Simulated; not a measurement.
## NaTaO3, one structure, two calculations

Cell: a Materials Project structure (computed, not necessarily an observed phase) whose atoms were relaxed with PBE, the cell held.

Space group Pnma (No. 62); a = 5.5200, b = 7.7747, c = 5.4539 Å.

| site | Wyckoff | site symmetry | x | y | z |
| --- | --- | --- | --- | --- | --- |
| Na | 4c | .m. | 0.9731 | 0.7500 | 0.9955 |
| Ta | 4b | -1 | 0.0000 | 0.5000 | 0.5000 |
| O9 | 8d | 1 | 0.7899 | 0.4631 | 0.2091 |
| O17 | 4c | .m. | 0.5150 | 0.7500 | 0.0721 |

One atom of each set is listed.

First run. The numbers come from a DFT calculation (PBE, plane waves and PAW, scalar-relativistic, 420 eV cutoff, Γ-centred 4×3×4 k-points, Fermi–Dirac smearing 0.02 eV).

```tsv
site	V_zz (10²¹ V/m²)	η
Na	-0.60	0.81
Ta	1.90	0.42
O9	1.60	0.33
O17	1.62	0.24
```

Second run. The same atoms and settings, except that the functional is r2SCAN and the cutoff is 500 eV.

(1) Given the first result, estimate the second.

Answers

(1) 

```csv
site,V_zz,η,change of V_zz
Na,-0.64,0.82,-0.04
Ta,1.88,0.35,-0.02
O9,1.81,0.32,+0.21
O17,1.83,0.22,+0.21
```

The largest change of V_zz is on O9, from 1.60 to 1.81. In per cent, |V_zz| changes by +7 on Na, -1 on Ta, +13 on O (all sites that start above 0.5).

Without spin–orbit coupling the gradients at and beside Ta can be off by some per cent, at some sites by more. With these PAW files V_zz is typically within 2 to 3 % of all-electron values, but misses above 10 % occur on Ta.
For the first run: At this cell the principal stresses reach 5 GPa in size with PBE, which can matter for small gradients.

Timing: of two timed runs behind this (inputs of 20 atoms), the shorter needed 80 s of wall time and the longer 85 s, on one thread of Arm Neoverse V1. Launch command: `dft run input.yaml --threads 1 --pin off --max-ram 3072MiB --backend cpu --events-out ev --progress --plain --runs-dir out`. The hosts were shared, and the program was a development build.
